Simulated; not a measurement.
**WO3 at several levels of theory**

One geometry, relaxed with PBE, and single points on it; plane waves with PAW potentials, scalar-relativistic unless the row names spin-orbit coupling. No spin polarisation. +U rows take U_eff W 6.20 eV on the d shells. Meshes are on the primitive cell of 16 atoms. Gaps are the least over mesh and band path; pressure is positive in compression. Smearing is Gaussian, 0.02 eV.

```cif
data_structure
_symmetry_space_group_name_H-M 'P2_1/c'
_symmetry_Int_Tables_number 14
_cell_length_a 5.3827
_cell_length_b 5.3627
_cell_length_c 7.8743
_cell_angle_alpha 90.000
_cell_angle_beta 90.048
_cell_angle_gamma 90.000
_cell_volume 227.30
loop_
_atom_site_label
_atom_site_type_symbol
_atom_site_symmetry_multiplicity
_atom_site_Wyckoff_symbol
_atom_site_fract_x
_atom_site_fract_y
_atom_site_fract_z
_atom_site_occupancy
W1 W 4 e 0.25018 0.27058 0.28199 1
O1 O 4 e 0.00175 0.99840 0.23344 1
O2 O 4 e 0.49558 0.99585 0.23341 1
O3 O 4 e 0.25010 0.28032 0.00382 1
```

| level | cutoff (eV) | k mesh | gap (eV) | pressure (GPa) | rough cost with bands (core-min) |
| --- | --- | --- | --- | --- | --- |
| PBE | 420 | 6×6×4 | 1.63 | 0.0 | 2.9 |

Q: What do r2SCAN, PBE+U, LDA give on the same cell?

A:
```csv
level,cutoff (eV),k mesh,gap (eV),pressure (GPa),rough cost with bands (core-min)
r2SCAN,500,6×6×4,1.91,-5.6,4
PBE+U,420,6×6×4,1.97,0.5,3
LDA,420,6×6×4,1.52,-9.2,2.8
```

Spin-orbit coupling is left out except in a row that names it, which matters for the bands of heavy elements.

Hardware used for the timed runs behind this: 4 threads of Intel Xeon 6975P-C (Granite Rapids). The hosts were shared with other jobs. The program was a development build.
